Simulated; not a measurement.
# RbCl: two-dimensional strain map

Computed with an electronic-structure code, DFT PBE, scalar-relativistic, plane waves, PAW. Settings: plane waves to 420 eV, k-mesh 6×6×6 (Γ-centred), Gaussian smearing 0.05 eV. No spin polarisation. Energies are free energies at this smearing, counted from the undisturbed cell; pressure is positive in compression.

The undisturbed cell (as given, not relaxed at this level; it stands at 0.9 GPa; this CsCl-type form isn't the usual structure):

```
CELL_PARAMETERS angstrom
3.93597 0.00000 0.00000
0.00000 3.93597 0.00000
0.00000 0.00000 3.93597
ATOMIC_POSITIONS crystal
Rb 0.00000 0.00000 0.00000
Cl 0.50000 0.50000 0.50000
```

The cell is strained by p along both x and y and by q along z, fractional coordinates fixed. Points are written (p, q).

Energy above the undisturbed cell in meV/atom (a dash: not computed):

```
 p \ q  -0.050  -0.025  0.000  0.025  0.050
-0.050    79.5    59.3   46.1      ?      ?
-0.025    41.4    25.2   15.5   11.6   12.8
 0.000    20.4     7.2    0.0   -1.8    1.1
 0.025    13.7     2.6      ?   -3.3    0.7
 0.050    18.9     9.1    4.8    5.1      ?
```

(1) Fill in the withheld energies.

## Answers

(1) (-0.050, 0.025): 39.2; (-0.050, 0.050): 38.0; (0.025, 0.000): -2.9; (0.050, 0.050): 9.7.

Run times: 25 of the runs behind this (PBE single point; inputs of 2 atoms) needed 0.67 to 1.5 s of wall time each (median 1.1 s), on one thread (processor not recorded). The program was a development build.
